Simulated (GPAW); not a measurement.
Input of a GPAW 26.7.0 run:

The input run.py:

```python
from ase.eos import EquationOfState
from ase.io import Trajectory, read
from ase.units import GPa
from gpaw import GPAW, PW

atoms = read('SnTe.cif')

traj = Trajectory('eos.traj', 'w')
volumes, energies = [], []
for x in [0.94, 0.96, 0.98, 1.0, 1.02, 1.04, 1.06]:
    a = atoms.copy()
    a.set_cell(atoms.cell * x**(1 / 3), scale_atoms=True)
    calc = GPAW(mode=PW(600),
                xc='MGGA_X_TPSS+MGGA_C_TPSS',
                kpts={'size': (6, 6, 6), 'gamma': True},
                occupations={'name': 'fermi-dirac', 'width': 0.05},
                nbands=19,
                convergence={'density': 1e-05, 'energy': 1e-05},
                eigensolver='davidson',
                maxiter=150,
                txt=f'eos-{x:.2f}.txt')
    a.calc = calc
    energies.append(a.get_potential_energy(force_consistent=True))
    volumes.append(a.get_volume())
    p = -a.get_stress()[:3].mean() / GPa
    calc.write(f'eos-{x:.2f}.gpw')
    traj.write(a)
    print(f'{x:.2f} {volumes[-1]:10.4f} A^3 {energies[-1]:14.6f} eV {p:9.3f} GPa', flush=True)

v0, e0, B = EquationOfState(volumes, energies, eos='birchmurnaghan').fit()
print(f'V0 = {v0:.4f} A^3, E0 = {e0:.6f} eV, B0 = {B / GPa:.2f} GPa')
```

Contents of SnTe.cif:

```cif
data_SnTe
_cell_length_a 4.45597480
_cell_length_b 4.45597480
_cell_length_c 4.45597480
_cell_angle_alpha 60.00000000
_cell_angle_beta 60.00000000
_cell_angle_gamma 60.00000000
_space_group_name_H-M_alt 'P1'
_space_group_name_Hall 'P 1'
_space_group_IT_number 1
loop_
_space_group_symop_operation_xyz
'x,y,z'
loop_
_atom_site_label
_atom_site_type_symbol
_atom_site_symmetry_multiplicity
_atom_site_Wyckoff_symbol
_atom_site_fract_x
_atom_site_fract_y
_atom_site_fract_z
_atom_site_occupancy
Te1 Te 1 a 0.5000000000 0.5000000000 0.5000000000 1
Sn1 Sn 1 a 0.0000000000 0.0000000000 0.0000000000 1
```

Potentials or basis: GPAW PAW data sets (gpaw-data 1.2.1), pw.

Launch:

```bash
$ OMP_NUM_THREADS=1 python run.py
```

(1) Estimate the equilibrium volume.

(2) Estimate the bulk modulus.

Answers

(1) 32.32 Å³/atom (rough: see the caveat).

(2) 41 GPa (rough).

Caveat: the PAW data sets were made with another functional, which shifts forces and pressure a little.

Time and hardware: the TPSS equation of state behind this (2 atoms in its input) took 5.2 min of wall time on one thread of Intel Xeon Platinum 8488C (Sapphire Rapids). The host was shared, so the time is rough.
